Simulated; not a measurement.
Input and command of a calculation (plane waves; scalar-relativistic PAW potentials unless the input names others):

```yaml
crystal:
  lattice:
    - [4.0430951139, 0.0, 0.0]
    - [-2.0215475569, 3.6010045153, 0.0627537756]
    - [0.0, 0.1155240035, 6.9233998406]
  atoms:
    - { symbol: Mg, position: [0.6632443359, 0.3264886618, 0.4775118519] }
    - { symbol: Mg, position: [0.3168748822, 0.6337497744, 1.0459720525] }
    - { symbol: S, position: [0.3139345605, 0.6278691309, 0.3570182399] }
    - { symbol: S, position: [0.7059462215, 0.4118924329, 0.8694958556] }
basis:
  ecutwfc: 420
kpoints:
  mp_grid: { grid: [6, 6, 4] }
hamiltonian:
  xc: pbe96
scf:
  occupations: { method: gaussian, width: 0.02 }
  max_iter: 50
output:
  forces: true
  eigenvalues: true
  stress: true
```

```bash
dft run input.yaml --threads 1 --pin off --max-ram 1331MiB --backend cpu --events-out ev --progress --plain --runs-dir out
```

What will the program do with this input?

The program refuses it, because of an unknown functional (hamiltonian.xc: "pbe" → "pbe96"). With the sound run's settings it is accepted.

Abridged log:
```
Error: YAML parse error: error: line 16 column 7: hamiltonian.xc: unknown variant `pbe96`, expected one of `lda`, `lda-pw`, `pw92`, `pbe`, `pbesol`, `rpbe`, `revpbe`, `blyp`, `pbe0`, `revpbe0`, `b3lyp`, `b3lyp5`, `hse06`, `wpbeh`, `hiss`, `lc_wpbe`, `cam_b3lyp`, `hf`, `r2scan`, `r2scanh`, `r2scan0`, `r2scan50`
  --> <input>:16:7
   |
14 |   mp_grid: { grid: [6, 6, 4] }
15 | hamiltonian:
16 |   xc: pbe96
   |       ^ hamiltonian.xc: unknown variant `pbe96`, expected one of `lda`, `lda-pw`, `pw92`, `pbe`, `pbesol`, `rpbe`, `revpbe`, `blyp`, `pbe0`, `revpbe0`, `b3lyp`, `b3lyp5`, `hse06`, `wpbeh`, `hiss`, `lc_wpbe`, `cam_b3lyp`, `hf`, `r2scan`, `r2scanh`, `r2scan0`, `r2scan50`
17 | scf:
18 |   occupations: { method: gaussian, width: 0.02 }
   |
```